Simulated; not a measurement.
Runs of the program on YHg. It takes space group Pm-3m (No. 221, cubic). Conventional cell: a = 3.680 Å, b = 3.680 Å, c = 3.680 Å, α = 90.00°, β = 90.00°, γ = 90.00°. Around Hg (site symmetry m-3m) lie 8 Y at 3.19 Å. Y (site symmetry m-3m) has 8 Hg at 3.19 Å as nearest neighbours.

| level | cutoff (eV) | gap on the mesh (eV) | pressure (GPa) | relaxed volume (Å³/atom) |
| --- | --- | --- | --- | --- |
| BLYP | 420 | none | 0.0 | 27.08 |
| r2SCAN | 500 | none | 0.0 | 25.41 |
| PBEsol | 420 | none | 0.0 | 24.62 |
| revPBE | 420 | none | 0.0 | (b) |
| RPBE | 420 | none | 0.0 | (a) |

Alike in all rows: task relaxation of cell and atoms; potentials or basis built-in PAW; no spin polarisation; cell relaxed; k mesh 7 × 7 × 7; smearing fermi-dirac 0.05 eV.

Q: Estimate the missing entries.

A: (a) 26.74; (b) 26.50.

Caveats: the plane-wave basis is chosen anew once the cell has moved, so the energies of steps on either side of that aren't comparable; the PAW data sets come from PBE, with cores solved anew for the run's functional, which leaves a small shift of forces and pressure.

A k mesh can miss the band edges, and the runs leave out spin-orbit coupling on Hg, Y.

A gap of «none» marks a metal or a gap under the smearing width.

Runs at the PBE level aren't shown here.

Wall time of the runs with 2 atoms in the input: PBEsol cell relaxation, 3.3 s; RPBE cell relaxation, 4.6 s; revPBE cell relaxation, 4.7 s; BLYP cell relaxation, 4.7 s; r2SCAN cell relaxation, 8.4 s. They ran on 2 threads of Arm Neoverse V1. This isn't a like-for-like benchmark. The hosts were shared, and the program was a development build.
